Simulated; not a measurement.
Input and command of a plane-wave DFT calculation:

```yaml
crystal:
  lattice:
    - [4.689754536, 0.0, 0.0]
    - [0.0, 4.689754536, 0.0]
    - [0.0, 0.0, 4.4712028683]
  atoms:
    - { symbol: Cs, position: [0.0, 0.0, 0.0] }
    - { symbol: Cd, position: [0.5, 0.5, 0.5] }
    - { symbol: F, position: [0.0, 0.5, 0.5] }
    - { symbol: F, position: [0.5, 0.0, 0.5] }
    - { symbol: F, position: [0.5, 0.5, 0.0] }
basis:
  ecutwfc: 420
kpoints:
  mp_grid: { grid: [6, 6, 6] }
hamiltonian:
  xc: pbe
scf:
  occupations: { method: gaussian, width: 0.02 }
output:
  forces: true
  stress: true
  eigenvalues: true
relax:
  adjacent_minimum: "off"
  f_tol: 0.008
  max_steps: 40
  cell: { stress_tol: 0.015, fix: [a, b, gamma] }
```

```bash
dft run input.yaml --threads 1 --pin off --max-ram 2560MiB --backend cpu --events-out ev --progress --plain --runs-dir out
```

Processor: Intel(R) Xeon(R) Platinum 8488C (Sapphire Rapids), 1 thread, on a host shared with other jobs.

Q: Estimate time, memory and problem size.

A: About 17 s on 1 thread of Intel(R) Xeon(R) Platinum 8488C (Sapphire Rapids), on a shared host, peak memory 0.49 GiB. It solves 30 bands at 40 k points (the mesh reduced by the symmetry that the task leaves, which can be less than the crystal's) with about 1895 plane waves (on the last cell), in 26 SCF iterations over 4 ionic steps.
